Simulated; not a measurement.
Runs of the program on CoS. Symmetry: P4/nmm, No. 129, tetragonal system. The conventional cell has a = 3.623 Å, b = 3.623 Å, c = 5.013 Å, α = 90.00°, β = 90.00°, γ = 90.00°. Co (site symmetry -4m2) is surrounded by 4 S at 2.16 Å. S (site symmetry 4mm) has 4 Co at 2.16 Å as nearest neighbours. Measurements of this composition are mostly on another form, of space group No. 194.

```csv
spin,fixed moment (μB),pressure (GPa),moment (μB),largest force (eV/Å)
"collinear, ferromagnetic start",3.0,(c),3.00,0.95
"collinear, ferromagnetic start",2.0,(a),2.00,0.58
"collinear, program default start",0.0,(b),0.00,0.44
"collinear, ferromagnetic start",4.0,12.4,4.00,1.74
"collinear, ferromagnetic start",8.0,34.6,8.00,3.74
```

Alike in all rows: task single point; level PBE; potentials or basis built-in PAW; cell as given; k mesh 6 × 6 × 5; cutoff (eV) 420; smearing fermi-dirac 0.05 eV.

Task: Estimate the missing entries.

Result: (a) 5.1; (b) 2.8; (c) 8.3.

Caveats: the total moment is fixed, so each spin has its own Fermi level; the thresholds are loose for stress; forces of over 1 eV/Å show positions far from the minimum, so gaps and moduli don't describe the material at rest (some runs); the pressure on the cell as given is tens of GPa (some runs).

Cost: 5 timed runs behind this (PBE single point; inputs of 4 atoms) took 4.8 to 8.8 s of wall time each (median 6 s), on 2 threads of Intel Xeon Platinum 8259CL (Skylake/Cascade Lake). Launch command: `dft run input.yaml --threads 2 --pin off --max-ram 5632MiB --backend cpu --events-out ev --progress --plain --runs-dir out`. The hosts were shared with other jobs. The program was a development build.
